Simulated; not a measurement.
The cell is the one relaxed in the Materials Project (mp-2516), not relaxed further here; entries there can be hypothetical.

Input and log of a run on YZn: DFT, PBEsol, all-electron LAPW, scalar-relativistic.

Command: `dft run input.yaml --threads 1 --pin off --max-ram 2048MiB --backend cpu --events-out ev --progress --plain --runs-dir out` The run took 42 s on 1 thread of Arm Neoverse N1, on a shared host, peak memory 0.36 GiB.

```yaml
crystal:
  lattice:
    - [3.56236652, 0.0, 0.0]
    - [0.0, 3.56236652, 0.0]
    - [0.0, 0.0, 3.56236652]
  atoms:
    - { symbol: "Y", position: [0.0, 0.0, 0.0] }
    - { symbol: Zn, position: [0.5, 0.5, 0.5] }
kpoints:
  mp_grid: { grid: [10, 10, 10] }
  band_path:
    path:
      - [0.0, 0.0, 0.0]
      - [0.0, 0.5, 0.0]
      - [0.5, 0.5, 0.0]
      - [0.0, 0.0, 0.0]
      - [0.5, 0.5, 0.5]
      - [0.0, 0.5, 0.0]
      - [0.5, 0.5, 0.5]
      - [0.5, 0.5, 0.0]
    npoints: 14
scf:
  occupations: { method: fermi_dirac, width: 0.05 }
hamiltonian:
  xc: pbesol
  pseudopotentials: { kind: all_electron, lapw: { basis_error: 0.0005 } }
output:
  forces: true
  stress: true
  eigenvalues: true
  populations: true
  dos: { projected: true, de: 0.2, e_range: [-14, 8] }
```

The log:

```
Y: projections on atomic orbitals take those of the free atom 1s2 2s2 2p6 3s2 3p6 3d10 4s2 4p6 4d1 5s2, of charge +0.00 (hamiltonian.pseudopotentials.projection_atoms)
Zn: projections on atomic orbitals take those of the free atom 1s2 2s2 2p6 3s2 3p6 3d10 4s2, of charge +0.00 (hamiltonian.pseudopotentials.projection_atoms)
LAPW: plane waves up to 7.168 Å⁻¹, error target 5.0e-4 eV per atom; small_component_spin mean_spin; Zn in spheres of 1.558 Å, 20 of its electrons in bands, Dirac shells []; Y in spheres of 1.527 Å, 27 of its electrons in bands, Dirac shells []
Engine: dft
Pseudopotentials: kind: all_electron
Pseudopotential: Y, LAPW, valence charge 27, Koelling and Harmon's equation, gaussian nucleus
Pseudopotential: Zn, LAPW, valence charge 20, Koelling and Harmon's equation, gaussian nucleus
Functional definition: PBEsol
  exchange = pbesol_x
  correlation = pbesol_c
Crystal: 2 atoms, lattice volume = 45.208 Å³
Basis set: ecut = 195.78198796176733 eV, 257 PW (Γ), exchange–correlation at level 2
Bands: 29, of which v1, the nominal top of the filled ones, is band 24 counted from 1 (23 counted from 0)
Symmetry: 48 space group operations
Space group: Pm-3m (ITA 221), of the structure as read, at distance tolerance 3.6e-5 Å
k-points: 56 of 1000
Non-local potential: Y, projectors of the file, none
Non-local potential: Zn, projectors of the file, none
Initial density: superposition of atomic densities (chi_scale 0.1, normalization cell, long waves kept (reshape's long-wave potential 0.00 eV rms))
Initial wavefunctions: plane waves of lowest kinetic energy (no species holds an atomic orbital)
Functional: x = pbesol(κ = 0.804, μ = 0.12345679012345678), c = pbesol(β = 0.046)
iter 1 solved again at ethr=1.05e-4 eV; its pass at ethr=1.00e-1 eV (dr2=4.94e-2 eV) is discarded
SCF iter   1: F=—  HF=-140901.640817 eV  |F-HF|=—  |Δ(HF+E_count)|=         —  Δρ=1.15e-2  dr2=4.95e-2  ethr=1.05e-4  ⟨swp⟩=3.1  Hψ=10334  notcnv=0
preconditioner: auto → Kerker (q_TF=auto, 2.746 Å⁻¹)  [metal: Δε(μ)=0.003 eV  Ē_g=13.036 eV  σ=0.050 eV  W_gap=0.02  n_scr=18 (ndim 8)  ℏωp=25.3 eV  f_vac=0.000  D(μ)=2.84/eV (n_scr^D=26)]
SCF iter   2: F=—  HF=-140901.615645 eV  |F-HF|=—  |Δ(HF+E_count)|=   2.52e-2  Δρ=9.74e-3  dr2=9.69e-2  ethr=1.05e-4  ⟨swp⟩=3.0  Hψ=5539  notcnv=0
SCF iter   3: F=—  HF=-140901.378629 eV  |F-HF|=—  |Δ(HF+E_count)|=   2.37e-1  Δρ=7.28e-3  dr2=4.20e-2  ethr=1.05e-4  ⟨swp⟩=2.4  Hψ=5041  notcnv=0
SCF iter   4: F=—  HF=-140901.369198 eV  |F-HF|=—  |Δ(HF+E_count)|=         —  Δρ=3.54e-3  dr2=1.22e-2  ethr=8.94e-5  ⟨swp⟩=2.0  Hψ=4679  notcnv=0
the basis was enlarged: its passes take 146.4 KiB over the memory plan, 1 of 1 planned eigensolver slots
SCF iter   5: F=—  HF=-140901.367935 eV  |F-HF|=—  |Δ(HF+E_count)|=   1.26e-3  Δρ=1.15e-3  dr2=1.56e-3  ethr=2.59e-5  ⟨swp⟩=2.0  Hψ=4843  notcnv=0
iter 6 solved again at ethr=9.11e-8 eV; its pass at ethr=3.32e-6 eV (dr2=4.28e-5 eV) is discarded
SCF iter   6: F=—  HF=-140901.367606 eV  |F-HF|=—  |Δ(HF+E_count)|=   3.28e-4  Δρ=3.14e-4  dr2=4.28e-5  ethr=9.11e-8  ⟨swp⟩=2.0  Hψ=8170  notcnv=0
SCF iter   7: F=—  HF=-140901.367608 eV  |F-HF|=—  |Δ(HF+E_count)|=   1.43e-6  Δρ=1.21e-4  dr2=1.22e-5  ethr=9.11e-8  ⟨swp⟩=2.0  Hψ=4862  notcnv=0
SCF iter   8: F=—  HF=-140901.367606 eV  |F-HF|=—  |Δ(HF+E_count)|=   1.40e-6  Δρ=3.50e-5  dr2=1.00e-6  ethr=2.60e-8  ⟨swp⟩=2.0  Hψ=4862  notcnv=0
SCF iter   9: F=-140901.367606 eV  HF=-140901.367606 eV  |F-HF|=5.54e-8  |Δ(HF+E_count)|=   5.57e-7  Δρ=8.88e-6  dr2=4.75e-8  ethr=2.13e-9  ⟨swp⟩=2.0  Hψ=4862  notcnv=0
SCF 1 converged in 9 iterations: F = -140901.367606 eV  dr2 = 4.75e-8
NSCF: frozen V_eff on 99 k-points
SCF converged after 9 iterations
Free energy (F): -140901.367606 eV
Harris-Foulkes:  -140901.367606 eV  (|F-HF|=5.54e-8)
Internal energy: -140901.345427 eV  (E = F + TS)
E sigma→0 (E₀):  -140901.356516 eV
Entropy (-TS):   -0.022179 eV (-11.090 meV/atom)
Fermi energy:    12.350380 eV
--- Per-component energies (eV) ---
  E_band       = -3592.829202
  E_kinetic    = 144663.861336
  E_xc         = -4841.663228
  E_electrostatic = -280723.543535  (all electrons and nuclei)
  E_smearing   = -0.022179  (= −TS)
  E_closure    = 0.000000  (closes the sum)
  E_atoms      = -140894.112610  (free atoms, spherical and without spin; not in F)
  Σ components = -140901.367606   (vs F -140901.367606, Δ=0.00e0)
  Basis errors (estimates in eV, not in F): energy 1.1e-4 per atom: plane waves 9.0e-5 (4.7e-5 summed), levels above the bands 5.5e-44, relativity 1.2e-8, radial functions 1.9e-5, core shells 1.8e-7; eigenvalues (radial functions only) 1.4e-6; not estimated: angular momenta, meshes, grids; target (lapw.basis_error) 5.0e-4; muffin-tin radii Zn 1.558 Å, Y 1.527 Å
--- Forces (eV/Å), atoms counted from 1 ---
  atom   1  Y     -0.00000000     0.00000000     0.00000000
  atom   2  Zn     0.00000000     0.00000000     0.00000000
  max |Σ_I F_I| component: 7.40e-30 eV/Å
--- Stress (GPa, compression-positive) ---
       -2.157315      -0.000000       0.000000
       -0.000000      -2.157315       0.000000
        0.000000       0.000000      -2.157315
  P = ⅓ Tr σ = -2.1573 GPa (-21.573 kbar)
--- Band table (eV; the first three rows and the last of 56) ---
  k-point 0: bands = ["-268.4212", "-268.4212", "-268.4212", "-133.2939", "-133.2939", "-133.2920", "-133.2920", "-133.2920", "-113.2410", "-67.5519", "-67.5519", "-67.5519", "-30.2365", "-10.1156", "-10.1156", "-10.1156", "5.3076", "5.3301", "5.3301", "5.5281", "5.5281", "5.5281", "12.3080", "12.3080", "16.6491", "16.6491", "16.6491", "17.0631", "17.0631"]
  k-point 1: bands = ["-268.4212", "-268.4212", "-268.4212", "-133.2939", "-133.2939", "-133.2920", "-133.2920", "-133.2920", "-113.2410", "-67.5520", "-67.5519", "-67.5519", "-30.2341", "-10.1507", "-10.1127", "-10.1127", "5.3366", "5.3476", "5.4581", "5.5251", "5.5251", "5.5302", "12.2746", "12.3443", "15.8255", "15.8255", "16.5962", "16.6602", "17.9823"]
  k-point 2: bands = ["-268.4212", "-268.4212", "-268.4212", "-133.2939", "-133.2939", "-133.2920", "-133.2920", "-133.2920", "-113.2410", "-67.5520", "-67.5519", "-67.5519", "-30.2278", "-10.2413", "-10.1050", "-10.1050", "5.3537", "5.3936", "5.5172", "5.5172", "5.5355", "5.8950", "11.9470", "12.4443", "14.9752", "14.9752", "16.1113", "16.6896", "19.1363"]
  k-point 55: bands = ["-268.4212", "-268.4212", "-268.4212", "-133.2939", "-133.2939", "-133.2920", "-133.2920", "-133.2920", "-113.2410", "-67.5522", "-67.5522", "-67.5522", "-30.1637", "-10.3703", "-10.3703", "-10.3703", "5.4319", "5.4319", "5.4319", "5.6728", "5.6728", "10.4627", "10.4627", "10.4627", "11.8778", "17.5548", "17.5548", "17.5548", "18.1196"]
--- Löwdin populations: 2 sites ---
  site symbol       q [e]
     0      Y     39.4765
     1     Zn     29.0440
  spilling = 0.006950 (of n_electrons = 69.000000)
```

Spin polarisation is left out, and whether a magnetic state lies lower isn't shown here.
